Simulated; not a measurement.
# A series in volume scale on Zr

All results are calculated. Free energy against uniform scaling of the volume at fixed shape and fractions; periodic cell, basis, potentials, k mesh and filling as listed.

The cell before it is scaled or strained (space group Im-3m, No. 229):
```
CELL_PARAMETERS angstrom
-1.81000 1.81000 1.81000
1.81000 -1.81000 1.81000
1.81000 1.81000 -1.81000
ATOMIC_POSITIONS crystal
Zr 0.00000 0.00000 0.00000
```

Settings of every row: functional x:slater c:pbesol; dispersion none; potentials PAW; wave cutoff 470 eV; density cutoff 1880 eV; k mesh 9x9x9; k shift 0x0x0; occupations cold; smearing width 0.02 eV; spin none.

Limits: coarse k mesh, up to 40 meV an atom off; minimum outside the range.

```
row  volume scale  V (Å³/atom)  energy above lowest point (meV/atom)
  1           0.9       21.347                                     0
  2         0.925        21.94                                  31.4
  3          0.95       22.533                                  71.4
  4         0.975       23.126                                     ?
  5             1       23.719                                 170.9
  6         1.025       24.312                                 229.7
  7          1.05       24.905                                 292.9
  8         1.075       25.498                                 358.4
  9           1.1       26.091                                 427.4
```

Question: what energy above lowest point should row 4 give?

Worked fit of energy above lowest point. Take u = (V_r/V)^(2/3) − 1 with V_r = 24.016 Å³ an atom, which is twice the finite (Eulerian) strain; such expansions in the strain, on which the Birch-Murnaghan equation of state is built, carry the rest volume and the bulk modulus. The shown rows have u = 0.08171, 0.06213, 0.04341, 0.00833, -0.00813, -0.02394, -0.03913, -0.05375. Least squares give energy above lowest point = 199.94 − 3530.5 × u + 13218 × u² meV/atom; a straight line predicts inner rows, each left out in turn, worse (root mean square 20 against 0.59 meV/atom). The rows lie off it by 0.3, -0.2, -0.2, -0.5, 0.2, 0.9, 0.1, -0.5 (root mean square 0.44 meV/atom). The withheld row has u = 0.02549, so the fit gives 199.94 − 3530.5 × (0.02549) + 13218 × (0.02549)² = 118.5 meV/atom.

The calculation gave 117.9 meV/atom. The fit lies 0.6 meV/atom (0.14 % of the column's range) above it; its largest miss of a shown row is 0.9 meV/atom.

Run times: 9 timed runs behind this took 0.53 to 0.79 s of wall time each (median 0.63 s), on one thread (processor not recorded). The program was a development build.
